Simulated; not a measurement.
Crystal: Ba2HN.

```xyz
4
Lattice="2.0130 1.1622 6.8310 -2.0130 1.1622 6.8310 0.0000 -2.3244 6.8310" Properties=species:S:1:pos:R:3 pbc="T T T"
Ba    0.0000    0.0000   15.5739
Ba    0.0000    0.0000    4.9191
N     0.0000    0.0000   10.2465
H     0.0000    0.0000    0.0000
```

Program: an electronic-structure code. Alike in all runs: task single point; level HSE06 form with a typed share of exact exchange; potentials or basis built-in PAW; no spin polarisation; cell as given; k mesh 4 × 4 × 4; cutoff (eV) 420; smearing fermi-dirac 0.05 eV; the mesh is coarse, so values aren't converged.

Task: Order these runs on this cell by their band gap on the k mesh, lowest first.
A. share of exact exchange 0.2
B. share of exact exchange 0.3
C. share of exact exchange 0.1
D. share of exact exchange 0.05
E. share of exact exchange 0.15

Result: D (1.24 eV), C (1.42 eV), E (1.60 eV), A (1.78 eV), B (2.15 eV).

Caveats: all runs use coarse meshes; spin-orbit coupling is left out, which moves the levels of the heavy elements.

A k mesh can miss the band edges.

Cost: 5 timed runs behind this (inputs of 4 atoms) needed 18 to 87 s of wall time each (median 75 s), on 2 threads of AMD EPYC 7571 or Intel Xeon 6975P-C (Granite Rapids). The hosts were shared, so the times are rough. The program was a development build.
